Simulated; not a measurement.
BaTiO3: what a change does to the field gradients

Base: a COD entry, ions relaxed with PBE at fixed cell.

```xyz
5
Lattice="2.8277 1.6326 2.3177 -2.8277 1.6326 2.3177 0.0000 -3.2651 2.3177" Properties=species:S:1:pos:R:3 pbc="T T T"
Ba    0.0000    0.0000   -0.0136
Ti    0.0000    0.0000    3.3818
O     0.0000    1.6110    2.4032
O    -1.3952   -0.8055    2.4032
O     1.3952   -0.8055    2.4032
```

Sites (sets of like atoms) are named by element and the number of their first atom in this list.

Computed with an electronic-structure code: DFT, PBE, plane waves and PAW, scalar-relativistic, 420 eV cutoff, Γ-centred 8×8×8 k-points, Fermi–Dirac smearing 0.02 eV.

Gradients in 10²¹ V/m²:

```csv
site,atoms,V_zz base,η base,V_zz variant,η variant
Ba,1,0.31,0.00,-1.27,0.00
Ti,2,1.07,0.00,1.18,0.00
O,"3, 4, 5",2.21,0.01,2.20,0.01
```

Q: Which change was made?
A. z stretched by 3 %, ions relaxed
B. volume scaled by 0.98, ions relaxed
C. z compressed by 2 %, ions relaxed
D. volume scaled by 1.06, ions relaxed

A: C. The largest change of V_zz is on Ba, from 0.31 to -1.27. In per cent, |V_zz| changes by +11 on Ti, 0 on O (all sites that start above 0.5). V_zz changes sign on Ba (same axis).

Without spin–orbit coupling (the program notes it for Ba) the gradients can shift by some per cent, and by up to a factor of two, as the program warns.
For the base: At this cell the principal stresses reach 5 GPa in size with PBE, which can matter for small gradients.
For the variant: At this changed cell the PBE pressure is 7 GPa.

Timing: 5 timed runs behind this (inputs of 5 atoms) needed 36 to 62 s of wall time each (median 48 s), on one thread of Intel Xeon Platinum 8488C (Sapphire Rapids). Launch command: `dft run input.yaml --threads 1 --pin off --max-ram 3072MiB --backend cpu --events-out ev --progress --plain --runs-dir out`. The hosts were shared with other jobs. The program was a development build.
